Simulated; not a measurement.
## WC: the effect of functional

WC:

```xyz
2
Lattice="0.0000 2.1780 2.1780 2.1780 0.0000 2.1780 2.1780 2.1780 0.0000" Properties=species:S:1:pos:R:3 pbc="T T T"
W     0.0000    0.0000    0.0000
C     2.1780    2.1780    2.1780
```

Measurements of this composition are mostly on another form, of space group No. 187.

The cell isn't the ideal one: volume scaled by 0.98.

Alike in all runs:

| Item | Value |
| --- | --- |
| Program | unnamed code |
| Task | single point |
| Potentials or basis | all-electron LAPW, scalar-relativistic |
| Basis error allowed | 0.001 eV/atom |
| k mesh | 10 × 10 × 10 |
| Occupations | fermi-dirac, width 0.05 eV |
| Spin | no spin polarisation |

```tsv
functional	cutoff	pressure (GPa)
LDA	342 eV (chosen from the basis error)	-9.1
PBEsol	341 eV (chosen from the basis error)	?
r2SCAN	341 eV (chosen from the basis error)	2.2
```

What does the run with functional PBEsol give?

Pressure -2.9 GPa.

Wall time of the runs with 2 atoms in the input: LDA single point, 20 s; PBEsol single point, 20 s; r2SCAN single point, 27 s. They ran on one thread of AMD EPYC 7R43 (Zen 3). This isn't a like-for-like benchmark. The hosts were shared, so the times are rough. The program was a development build.
